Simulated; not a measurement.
**Si2Mo: the effect of functional**

Crystal: Si2Mo.

```xyz
3
Lattice="-1.6211 1.6211 3.9822 1.6211 -1.6211 3.9822 1.6211 1.6211 -3.9822" Properties=species:S:1:pos:R:3 pbc="T T T"
Mo    0.0000    0.0000    0.0000
Si    0.0000    0.0000    5.3123
Si    0.0000    0.0000    2.6522
```

The cell isn't the ideal one: volume scaled by 1.04.

Alike in all runs:

| Quantity | Value |
| --- | --- |
| Program | unnamed code |
| Task | single point |
| Potentials or basis | all-electron LAPW, scalar-relativistic |
| Cutoff | 198 eV (chosen from the basis error) |
| Basis error allowed | 0.002 eV/atom |
| k mesh | 12 × 12 × 12 |
| Occupations | fermi-dirac, width 0.05 eV |
| Spin | no spin polarisation |

**Question.** One run gave: pressure -13.3 GPa; largest force 0.43 eV/Å. Which functional did it use?
A. PBEsol
B. r2SCAN
C. LDA

**Answer.** C.

```csv
functional,pressure (GPa),largest force (eV/Å)
LDA,-13.3,0.43
PBEsol,-10.2,0.38
r2SCAN,-9.2,0.42
```

Wall time of the runs with 3 atoms in the input: PBEsol single point, 20 s; LDA single point, 21 s; r2SCAN single point, 24 s. They ran on 2 threads of Arm Neoverse V2. This isn't a like-for-like benchmark. The hosts were shared, and the program was a development build.
